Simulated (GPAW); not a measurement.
A run of GPAW 26.7.0 is set up as follows.

File run.py:

```python
from ase.dft.bandgap import bandgap
from ase.io import read, write
from ase.units import GPa
from gpaw import GPAW, PW

atoms = read('ZnO.xyz')

calc = GPAW(mode=PW(650),
            xc='PBE',
            kpts={'size': (4, 3, 2), 'gamma': True},
            occupations={'name': 'fermi-dirac', 'width': 0.05},
            nbands=57,
            maxiter=120,
            txt='gpaw.txt')
atoms.calc = calc
energy = atoms.get_potential_energy()
forces = atoms.get_forces()
stress = atoms.get_stress()
calc.write('gs.gpw')
write('result.traj', atoms)
print(f'Energy: {energy:.6f} eV')
print('Forces (eV/A):')
print(forces.round(4))
print('Stress (GPa):', (stress / GPa).round(3))
print('Fermi level:', round(calc.get_fermi_level(), 4), 'eV')
print(f'Gap: {bandgap(calc)[0]:.4f} eV, direct: {bandgap(calc, direct=True)[0]:.4f} eV')
```

File ZnO.xyz:

```xyz
8
Lattice="3.2879671600 0.0000000000 0.0000000000 0.0000000000 5.6949261700 0.0000000000 0.0000000000 0.0000000000 7.1304413500" Properties=species:S:1:pos:R:3 pbc="T T T"
Zn     0.0265011139      5.6765540534      5.3126539071
Zn     1.6174824661      2.8658352016      5.3830081179
Zn     0.0042924082      5.6602785809      1.8148455655
Zn     1.6396911718      2.8821106741      1.7503751095
O      0.0291530567      1.9111704104      1.7911702184
O      1.6148304904      4.7329101403      1.7740504566
O      1.6713211528      0.9594744411      5.3569395809
O      3.2606296201      3.7862973482      5.3387224441
```

Potentials or basis: GPAW PAW data sets (gpaw-data 1.2.1), pw.

Command:

```console
$ OMP_NUM_THREADS=1 python run.py
```

**Question.** What does it give for the band gap on the k mesh?

**Answer.** 0.80 eV.

**Question.** Estimate the largest force.

**Answer.** 0.950 eV/Å.

**Question.** Estimate the pressure.

**Answer.** -1.6 GPa.

Stress tensor (GPa, compression positive):
```
-1.77 -0.08 -0.05
-0.08 -1.79  0.03
-0.05  0.03 -1.12
```

Caveat: the k mesh is coarse (spacing up to 0.48 Å⁻¹), so the values aren't converged; the cutoff is short for stress and forces, so pressures can be off by a GPa or more.

A run of the PBE single point behind this (8 atoms in its input) took 95 s of wall time on one thread of Arm Neoverse V1. The host was shared, so the time is rough.
